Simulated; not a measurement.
# SrCd: pressure against volume scale

All results are calculated. Periodic Kohn-Sham DFT of a crystal at fixed atoms, scaled to volume_scale times the given cell; pressure positive in compression, energy less spherical unpolarised free atoms, largest_vzz the field gradient of largest size among the nuclei.

The cell before it is scaled or strained (space group Pm-3m, No. 221):
```
CELL_PARAMETERS angstrom
4.00300 0.00000 0.00000
0.00000 4.00300 0.00000
0.00000 0.00000 4.00300
ATOMIC_POSITIONS crystal
Sr 0.50000 0.50000 0.50000
Cd 0.00000 0.00000 0.00000
```

Settings of every row: method frozen-core PAW; functional PBE; relativity scalar; k mesh 10x10x10; filling fermi-dirac; smearing width 0.08 eV; wave cutoff 420 eV; paw set soft_2.

Atom start moment: 0 on all atoms.

```
row  volume scale  V (Å³/atom)  pressure (GPa)
  1        0.9405       30.164           3.504
  2          0.97        31.11               ?
  3             1       32.072           1.421
  4          1.03       33.034           0.586
  5          1.06       33.996          -0.133
```

Question: what pressure should row 2 give?

Worked fit of pressure. Take u = (V_r/V)^(2/3) − 1 with V_r = 32.553 Å³ an atom, which is twice the finite (Eulerian) strain; such expansions in the strain, on which the Birch-Murnaghan equation of state is built, carry the rest volume and the bulk modulus. The shown rows have u = 0.05213, 0.00997, -0.00973, -0.0285. Least squares give pressure = 0.9874 + 42.469 × u + 111.33 × u² GPa; a straight line predicts inner rows, each left out in turn, worse (root mean square 0.11 against 0.0026 GPa). The rows lie off it by 0.000, -0.001, 0.001, 0.000. The pressure vanishes at u = -0.0249, or V = 33.81 Å³ an atom, and there the bulk modulus at fixed shape and fractions is B = −V dP/dV = (2/3)(1 + u) dP/du = 24 GPa. The withheld row has u = 0.03069, so the fit gives 0.9874 + 42.469 × (0.03069) + 111.33 × (0.03069)² = 2.396 GPa.

The calculation gave 2.393 GPa. The fit lies 0.003 GPa (0.082 % of the column's range) above it; its largest miss of a shown row is 0.001 GPa.

Cost: 5 timed runs behind this (inputs of 2 atoms) took 5.1 to 15 s of wall time each (median 5.2 s), on one thread (processor not recorded). Launch command: `dft run input.yaml --threads 1 --pin off --max-ram 2048MiB --backend cpu --events-out ev --progress --plain --runs-dir out`. The program was a development build.
